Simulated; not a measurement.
# CsAuBr3 (I4/mmm): reference runs

Reference runs on CsAuBr3: the cell as given and a disturbed copy.

All numbers are computed with an electronic-structure code; they aren't measurements. Logs are shortened: lines on timing, memory, paths and dates and some standing lists are left out, and cuts for length are marked.

## 1. Starting point

The structure is tetragonal, space group I4/mmm (No. 139). Conventional cell: a = 7.759 Å, b = 7.759 Å, c = 11.308 Å, α = 90.00°, β = 90.00°, γ = 90.00°. Au (site symmetry 4/mmm) is surrounded by 2 Br at 2.40 Å. Au (site symmetry 4/mmm) is surrounded by 4 Br at 2.44 Å. Cs (site symmetry -4m2) is surrounded by 12 Br at 3.90 to 3.95 Å. Around Br (site symmetry 4mm) lie 1 Au at 2.40 Å. Br (site symmetry m2m) has 1 Au at 2.44 Å as nearest neighbours.

## 2. Single point, PBE

input.yaml reads:

```yaml
crystal:
  lattice:
    - [-3.8796, 3.8796, 5.65395]
    - [3.8796, -3.8796, 5.65395]
    - [3.8796, 3.8796, -5.65395]
  atoms:
    - { symbol: Au, position: [0.5, 0.5, 0.0] }
    - { symbol: Au, position: [0.0, 0.0, 0.0] }
    - { symbol: Cs, position: [0.25, 0.75, 0.5] }
    - { symbol: Cs, position: [0.75, 0.25, 0.5] }
    - { symbol: Br, position: [0.2878, 0.2878, 0.0] }
    - { symbol: Br, position: [0.7122, 0.7122, 0.0] }
    - { symbol: Br, position: [0.778, 0.222, 0.0] }
    - { symbol: Br, position: [0.778, 0.778, 0.556] }
    - { symbol: Br, position: [0.222, 0.778, 0.0] }
    - { symbol: Br, position: [0.222, 0.222, 0.444] }
kpoints:
  mp_grid: { grid: [5, 5, 5] }
scf:
  occupations: { method: fermi_dirac, width: 0.05 }
hamiltonian:
  xc: pbe
  pseudopotentials: { kind: all_electron, lapw: { basis_error: 0.001 } }
output:
  forces: true
  stress: true
  eigenvalues: true
  populations: true
```

Potentials or basis: all-electron LAPW, scalar-relativistic.

Run with:

```console
$ dft run input.yaml --threads 8 --pin off --max-ram 24576MiB --backend cpu --events-out ev --progress --plain --runs-dir out
```

What it wrote:

```text
Warning: RAYON_NUM_THREADS=8 ignored (pool sized by the plan → 8); use --threads N
Au: projections on atomic orbitals take those of the free atom 1s2 2s2 2p6 3s2 3p6 3d10 4s2 4p6 4d10 4f14 5s2 5p6 5d10 6s1, of charge +0.00 (hamiltonian.pseudopotentials.projection_atoms)
Cs: projections on atomic orbitals take those of the free atom 1s2 2s2 2p6 3s2 3p6 3d10 4s2 4p6 4d10 5s2 5p6 6s1, of charge +0.00 (hamiltonian.pseudopotentials.projection_atoms)
Br: projections on atomic orbitals take those of the free atom 1s2 2s2 2p6 3s2 3p6 3d10 4s2 4p5, of charge +0.00 (hamiltonian.pseudopotentials.projection_atoms)
LAPW: plane waves up to 9.511 Å⁻¹, error target 1.0e-3 eV per atom; small_component_spin mean_spin; Br in spheres of 1.147 Å, 25 of its electrons in bands, Dirac shells []; Cs in spheres of 1.252 Å, 27 of its electrons in bands, Dirac shells []; Au in spheres of 1.252 Å, 43 of its electrons in bands, Dirac shells [] (how accurate: hamiltonian.pseudopotentials.lapw.basis_error, Limitations)
Engine: dft, x86_64-unknown-linux-gnu
Pseudopotentials: kind: all_electron
Pseudopotential: Au, LAPW, valence charge 43, lapw/all_electron/scalar/gaussian/Au, Koelling and Harmon's equation, gaussian nucleus
Pseudopotential: Cs, LAPW, valence charge 27, lapw/all_electron/scalar/gaussian/Cs, Koelling and Harmon's equation, gaussian nucleus
Pseudopotential: Br, LAPW, valence charge 25, lapw/all_electron/scalar/gaussian/Br, Koelling and Harmon's equation, gaussian nucleus
Functional definition: PBE
  parameter kappa = 0.804
  parameter beta = 0.06672455060314922
[... 67 lines left out ...]
  k-point 1: bands = ["-316.1517", "-316.0329", "-315.9623", "-315.9623", "-315.9540", "-314.6260", "-314.6035", "-314.5933", "-314.5702", "-314.5702", "-224.6979", "-224.6979", "-224.6979", "-224.6979", "-224.4603", "-224.4603", "-207.0381", "-207.0381", "-160.2708", "-160.2708", "-160.2708", "-160.2708", "-160.0396", "-160.0396", "-160.0396", "-160.0396", "-160.0296", "-160.0296", "-160.0296", "-160.0296", "-159.9886", "-159.9886", "-159.8191", "-159.8191", "-159.8191", "-159.8191", "-147.5749", "-147.5749", "-147.5746", "-147.5746", "-147.5746", "-147.5746", "-98.7222", "-97.3213", "-71.8771", "-71.8771", "-71.7851", "-71.7021", "-71.6914", "-71.6914", "-71.6864", "-70.3743", "-70.3518", "-70.3518", "-70.3365", "-70.3365", "-70.3151", "-70.3079", "-61.0977", "-61.0977", "-61.0975", "-61.0975", "-61.0974", "-61.0974", "-61.0974", "-61.0974", "-61.0970", "-61.0970", "-53.5292", "-53.5292", "-53.5279", "-53.5278", "-53.4701", "-53.4700", "-53.4700", "-53.4700", "-53.4632", "-53.4630", "-53.4630", "-53.4626", "-53.2897", "-53.2897", "-53.2897", "-53.2897", "-53.2893", "-53.2893", "-53.2893", "-53.2892", "-53.2601", "-53.2587", "-53.2121", "-53.2121", "-53.2121", "-53.2121", "-53.0848", "-53.0848", "-53.0844", "-53.0844", "-50.3403", "-50.3403", "-49.7786", "-49.0420", "-48.6599", "-48.6599", "-13.6268", "-13.6208", "-7.9568", "-7.5015", "-7.4158", "-7.3930", "-7.3359", "-7.1922", "-0.5391", "-0.5328", "-0.5144", "-0.4696", "-0.4634", "-0.4568", "0.8519", "1.0147", "1.5527", "1.8146", "2.5197", "2.5837", "2.8711", "3.2216", "3.2799", "3.2948", "3.5958", "3.8161", "4.2036", "4.5048", "5.0288", "5.0819", "5.0988", "5.1069", "5.1850", "5.3090", "5.4777", "5.4826", "5.5456", "5.8678", "6.0500", "6.1390", "6.3945", "8.0115", "9.7881", "11.4873", "11.8279", "11.9543", "11.9979", "12.1233", "12.4126", "12.7929", "12.9368", "13.0113", "13.1815", "13.3143", "13.9683", "14.0663", "14.1645", "14.4972", "15.1085", "15.4957", "15.5966", "15.9679", "16.1943", "16.3725", "16.4207", "16.5765", "17.0918", "17.3363", "17.3440", "17.3742"]
  k-point 2: bands = ["-316.1517", "-316.0329", "-315.9623", "-315.9623", "-315.9540", "-314.6260", "-314.6035", "-314.5933", "-314.5702", "-314.5702", "-224.6979", "-224.6979", "-224.6979", "-224.6979", "-224.4603", "-224.4603", "-207.0381", "-207.0381", "-160.2708", "-160.2708", "-160.2708", "-160.2708", "-160.0396", "-160.0396", "-160.0396", "-160.0396", "-160.0296", "-160.0296", "-160.0296", "-160.0296", "-159.9886", "-159.9886", "-159.8191", "-159.8191", "-159.8191", "-159.8191", "-147.5749", "-147.5749", "-147.5746", "-147.5746", "-147.5746", "-147.5746", "-98.7222", "-97.3213", "-71.8771", "-71.8771", "-71.7851", "-71.7021", "-71.6914", "-71.6914", "-71.6864", "-70.3743", "-70.3518", "-70.3518", "-70.3365", "-70.3365", "-70.3151", "-70.3079", "-61.0977", "-61.0977", "-61.0975", "-61.0975", "-61.0974", "-61.0974", "-61.0974", "-61.0974", "-61.0970", "-61.0970", "-53.5292", "-53.5292", "-53.5279", "-53.5278", "-53.4701", "-53.4700", "-53.4700", "-53.4700", "-53.4632", "-53.4630", "-53.4630", "-53.4627", "-53.2897", "-53.2897", "-53.2897", "-53.2897", "-53.2893", "-53.2893", "-53.2893", "-53.2892", "-53.2601", "-53.2587", "-53.2121", "-53.2121", "-53.2121", "-53.2121", "-53.0848", "-53.0848", "-53.0844", "-53.0844", "-50.3403", "-50.3403", "-49.7786", "-49.0420", "-48.6599", "-48.6599", "-13.6248", "-13.6221", "-7.9096", "-7.5595", "-7.4205", "-7.4119", "-7.3209", "-7.1971", "-0.4979", "-0.4895", "-0.4572", "-0.4558", "-0.4435", "-0.4313", "0.7976", "1.0999", "1.5458", "1.8131", "2.4593", "2.6123", "3.1977", "3.2299", "3.2703", "3.3505", "3.6411", "3.8328", "4.2042", "4.5190", "4.8159", "4.8487", "4.8729", "4.9277", "5.2003", "5.3168", "5.3703", "5.3707", "5.4119", "5.6084", "5.8036", "5.9385", "6.1201", "8.4221", "10.7477", "12.1882", "12.4610", "12.5376", "12.5706", "12.8537", "12.9333", "13.0916", "13.1325", "13.4750", "13.5931", "13.6842", "13.9200", "14.2666", "14.2701", "14.4013", "14.6797", "14.8165", "14.9453", "15.3383", "15.5481", "15.8963", "15.9396", "16.0233", "16.1594", "16.5710", "16.6576", "16.8182"]
  k-point 17: bands = ["-316.1517", "-316.0329", "-315.9623", "-315.9623", "-315.9540", "-314.6260", "-314.6035", "-314.5933", "-314.5702", "-314.5702", "-224.6979", "-224.6979", "-224.6979", "-224.6979", "-224.4603", "-224.4603", "-207.0381", "-207.0381", "-160.2708", "-160.2708", "-160.2708", "-160.2708", "-160.0396", "-160.0396", "-160.0396", "-160.0396", "-160.0296", "-160.0296", "-160.0296", "-160.0296", "-159.9886", "-159.9886", "-159.8191", "-159.8191", "-159.8191", "-159.8191", "-147.5749", "-147.5749", "-147.5746", "-147.5746", "-147.5746", "-147.5746", "-98.7222", "-97.3213", "-71.8771", "-71.8771", "-71.7851", "-71.7021", "-71.6914", "-71.6914", "-71.6864", "-70.3743", "-70.3518", "-70.3518", "-70.3365", "-70.3365", "-70.3151", "-70.3079", "-61.0977", "-61.0977", "-61.0975", "-61.0975", "-61.0974", "-61.0974", "-61.0974", "-61.0974", "-61.0970", "-61.0970", "-53.5292", "-53.5292", "-53.5279", "-53.5278", "-53.4701", "-53.4700", "-53.4700", "-53.4700", "-53.4632", "-53.4630", "-53.4629", "-53.4626", "-53.2897", "-53.2897", "-53.2897", "-53.2897", "-53.2893", "-53.2893", "-53.2893", "-53.2892", "-53.2601", "-53.2587", "-53.2121", "-53.2121", "-53.2121", "-53.2121", "-53.0848", "-53.0848", "-53.0844", "-53.0844", "-50.3403", "-50.3403", "-49.7786", "-49.0420", "-48.6599", "-48.6599", "-13.6247", "-13.6221", "-7.9333", "-7.5187", "-7.4164", "-7.3865", "-7.3690", "-7.1937", "-0.4947", "-0.4845", "-0.4602", "-0.4563", "-0.4393", "-0.4300", "0.9765", "0.9766", "1.5012", "1.7347", "2.5883", "2.5943", "3.0689", "3.1718", "3.1800", "3.2198", "3.8459", "3.9641", "4.1382", "4.4889", "4.5358", "4.9126", "4.9757", "5.0119", "5.0479", "5.1920", "5.4490", "5.5220", "5.5284", "5.8713", "5.9118", "5.9872", "6.0241", "8.0978", "11.1023", "11.5863", "12.3836", "12.8051", "13.0240", "13.0542", "13.0573", "13.1536", "13.2600", "13.3828", "13.5179", "13.7176", "13.7909", "14.0042", "14.1010", "14.4385", "14.5422", "14.5823", "14.9417", "15.3701", "15.4744", "15.5082", "15.9858", "16.0012", "16.0563", "16.4722", "16.9727", "16.9850"]
--- Löwdin populations: 10 sites ---
  site symbol       q [e]
     0     Au     78.5519
     1     Au     78.2418
     2     Cs     54.2523
     3     Cs     54.2523
     4     Br     35.4295
     5     Br     35.4295
     6     Br     35.3596
     7     Br     35.3596
     8     Br     35.3596
     9     Br     35.3596
  spilling = 0.000846 (of n_electrons = 478.000000)
```

It took 64 s on 8 threads of Intel Xeon Platinum 8259CL at 2.50GHz (Skylake/Cascade Lake), shared host; peak memory 3 GiB.

What came out:

```
Free energy            : -1883780.7232 eV
Pressure               : 2.6 GPa
Largest force          : 0.695 eV/Å
Band gap on the k mesh : 0.95 eV, direct
Loewdin charges        : Au +0.45, +0.76; Cs +0.75; Br -0.43, -0.36 e
```

Forces in eV/Å, atoms in the order of the input:
```
Au   0.000  0.000  0.000
Au   0.000  0.000  0.000
Cs   0.000  0.000  0.000
Cs   0.000  0.000  0.000
Br   0.000  0.000 -0.449
Br   0.000  0.000  0.449
Br   0.491 -0.491  0.000
Br  -0.491 -0.491  0.000
Br  -0.491  0.491  0.000
Br   0.491  0.491  0.000
```

Caveat: spin-orbit coupling is left out, which moves the levels of the heavy elements; an odd mesh through Γ misses points on the zone boundary, where band edges often lie.

(Part 1 of 2 ends here.)
